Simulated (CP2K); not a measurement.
Runs of CP2K 2026.2 on InTe. The structure is cubic, space group Fm-3m (No. 225). The conventional cell has a = 6.160 Å, b = 6.160 Å, c = 6.160 Å, α = 90.00°, β = 90.00°, γ = 90.00°. Around Te (site symmetry m-3m) lie 6 In at 3.08 Å. In (site symmetry m-3m) has 6 Te at 3.08 Å as nearest neighbours. 

```csv
level,gap on the mesh (eV),pressure (GPa)
RPBE,none,4.6
PBEsol,none,1.1
MS2,none,(b)
PBE,none,3.4
BLYP,none,(a)
PW91,none,3.5
LDA,none,0.3
```

Alike in all rows: task atomic charges; potentials or basis POTENTIAL_UZH Te GTH-PBE-q6, In GTH-PBE-q13; TZVP-MOLOPT-PBE-GTH basis; no spin polarisation; cell as given; k mesh 8 × 8 × 8; smearing fermi-dirac 0.05 eV.

Q: Estimate the missing entries.

A: (a) 7.4; (b) 2.2.

Caveats: the basis of atomic orbitals isn't converged, which shifts pressures, moduli and gaps; the potentials were made for another functional, which shifts forces and pressure (some runs).

A k mesh can miss the band edges, and the runs leave out spin-orbit coupling on In, Te.

A gap of «none» marks a metal or a gap under the smearing width.

Timing: 7 timed runs behind this (inputs of 2 atoms) took 37 to 98 s of wall time each (median 43 s), on one thread of Arm Neoverse V2. Launch command: `OMP_NUM_THREADS=1 cp2k.psmp -i inte_charges.inp -o inte_charges.out`. The hosts were shared with other jobs, which can slow a run.
